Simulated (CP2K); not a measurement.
## YSi2 under changes of volume

One of the cells (17.715 Å³/atom); the others are scaled copies at fixed shape and fractional positions:

```xyz
3
Lattice="3.8500 0.0000 0.0000 -1.9250 3.3342 0.0000 0.0000 0.0000 4.1400" Properties=species:S:1:pos:R:3 pbc="T T T"
Y     0.0000    0.0000    0.0000
Si    1.9250    1.1114    2.0700
Si    0.0000    2.2228    2.0700
```

```yaml
Program: CP2K 2026.2
Functional: PBE
Potentials_or_basis: POTENTIAL_UZH Y GTH-PBE-q11, Si GTH-PBE-q4; TZVP-MOLOPT-PBE-GTH basis
Density_cutoff: 6123 eV
k_mesh: 8 × 8 × 7
Occupations: fermi-dirac, width 0.05 eV
Spin: no spin polarisation
```

| volume (Å³/atom) | energy over the lowest point (meV/atom) | pressure (GPa) |
| --- | --- | --- |
| 16.652 | ? | ? |
| 17.006 | 102.44 | 16.4 |
| 17.360 | 69.77 | 13.2 |
| 17.715 | 43.91 | 10.3 |
| 18.069 | 24.03 | 7.8 |
| 18.423 | 9.51 | 5.4 |
| 18.777 | 0.00 | 3.3 |

**Question.** What does the run at 16.652 Å³/atom give?

**Answer.** Energy over the lowest point 142.63 meV/atom; pressure 20.0 GPa.

Worked out: A Birch-Murnaghan fit of order 3 (a polynomial in V^(-2/3)) to the other rows has no minimum within the range. It gives 142.49 meV/atom at 16.652 Å³/atom, against the run's 142.63, and -dE/dV = 20.0 GPa, against 20.0.

Energies are extrapolated to zero smearing.

Caveats: the basis of atomic orbitals isn't converged, which shifts pressures, moduli and gaps.

Cost: 7 timed runs behind this (PBE single point; inputs of 3 atoms) took 2.1 to 3.1 min of wall time each (median 2.3 min), on one thread of Intel Xeon at 2.7 GHz. Launch command: `OMP_NUM_THREADS=1 cp2k.psmp -i ysi2_eos.inp -o ysi2_eos.out`. The hosts were shared with other jobs.
